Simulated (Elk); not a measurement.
**InAgO$_{2}$: Kohn–Sham core eigenvalues**

```yaml
crystal:
  lattice:
    - [1.64437, 0.94938, 6.31863]
    - [-1.64437, 0.94938, 6.31863]
    - [0.00000, -1.89875, 6.31863]
  atoms:
    - { symbol: In, position: [0.50000, 0.50000, 0.50000] }
    - { symbol: Ag, position: [0.00000, 0.00000, 0.00000] }
    - { symbol: O, position: [0.89018, 0.89018, 0.89018] }
    - { symbol: O, position: [0.10982, 0.10982, 0.10982] }
```

Atom numbers follow the list: In1, Ag2, O3, O4.

Structure from Materials Project entry mp-22660 (possibly hypothetical), not relaxed further.

Level of theory: Elk 11.2.3 with local patches, DFT, PBE, all-electron APW+lo, Dirac cores, scalar-relativistic bands.

Numerical set-up: a Γ-centred 12×12×12 k mesh, Fermi–Dirac smearing of 0.0816 eV, R·Kmax = 8 on the mean sphere radius, lmax = 10, no spin polarisation; no run of a second program bears this one out, and levels, gaps and moments can depend on Elk's basis and start.

Levels are Kohn–Sham eigenvalues in eV below the valence-band top. Cores are solved by the Dirac equation on point nuclei, without Breit or QED terms; the bands are scalar-relativistic. These are initial-state values: measured binding energies are usually larger (except deep s levels of the heaviest atoms), while splittings and shifts carry over better.

In1 (sphere radius 2.13 bohr, 46.20 e inside): 1s 27731.5, 2s 4146.1, 2p1/2 3866.0, 2p3/2 3655.1, 3s 782.04, 3p1/2 669.02, 3p3/2 630.92, 3d3/2 431.09, 3d5/2 423.29, 4s 113.81
O3 (sphere radius 1.47 bohr, 6.72 e inside): 1s 505.25

Task: List the core levels of Ag2.

Result: 1s 25311.6, 2s 3722.1, 2p1/2 3458.5, 2p3/2 3283.2, 3s 678.68, 3p1/2 573.85, 3p3/2 542.90, 3d3/2 357.38, 3d5/2 351.15.

Timing: the Elk run behind this (4 atoms in its input) took 11 min (wall time) on one thread (processor not recorded). The command was `OMP_NUM_THREADS=1 elk`.
